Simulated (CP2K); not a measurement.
## TaSe2 under changes of volume

One of the cells (23.449 Å³/atom); the others are scaled copies at fixed shape and fractional positions:

```xyz
3
Lattice="7.0310 0.0000 0.0000 6.1739 3.3643 0.0000 6.1739 1.5730 2.9740" Properties=species:S:1:pos:R:3 pbc="T T T"
Ta   19.3776    4.9370    2.9738
Se   11.3205    2.8842    1.7373
Se   14.5126    3.6975    2.2272
```

Measurements of this composition are mostly on another form, of space group No. 194.

* Program: CP2K 2026.2
* Functional: PBE
* Potentials or basis: POTENTIAL_UZH Ta GTH-PBE-q13, Se GTH-PBE-q6; TZVP-MOLOPT-PBE-GTH basis
* Density cutoff: 6123 eV
* k mesh: 9 × 9 × 9
* Occupations: fermi-dirac, width 0.05 eV
* Spin: no spin polarisation

```csv
volume (Å³/atom),energy over the lowest point (meV/atom),pressure (GPa),largest force (eV/Å)
22.043,?,?,?
22.512,18.56,5.6,0.755
22.981,5.85,3.2,0.439
23.449,0.00,0.9,0.147
23.918,0.32,-1.1,0.135
24.387,6.21,-2.9,0.387
24.856,17.12,-4.5,0.621
```

Task: What does the run at 22.043 Å³/atom give?

Result: Energy over the lowest point 38.87 meV/atom; pressure 8.4 GPa; largest force 1.095 eV/Å.

Worked out: A Birch-Murnaghan fit of order 3 (a polynomial in V^(-2/3)) to the other rows has its minimum at 23.66 Å³/atom with B0 = V·E''(V) = 102 GPa and B' = 4.2 at fixed shape and positions, which overstates the stiffness. It gives 38.90 meV/atom at 22.043 Å³/atom, against the run's 38.87, and -dE/dV = 8.3 GPa, against 8.4.

Energies are extrapolated to zero smearing.

Caveats: the basis of atomic orbitals isn't converged, which shifts pressures, moduli and gaps; forces of over 1 eV/Å show positions far from the minimum, so gaps and moduli don't describe the material at rest (some runs).

Run times: 7 timed runs behind this (PBE single point; inputs of 3 atoms) took 2 to 2.6 min of wall time each (median 2.1 min), on one thread of Intel Xeon at 2.7 GHz. Launch command: `OMP_NUM_THREADS=1 cp2k.psmp -i tase2_eos.inp -o tase2_eos.out`. The hosts were shared with other jobs, which can slow a run.
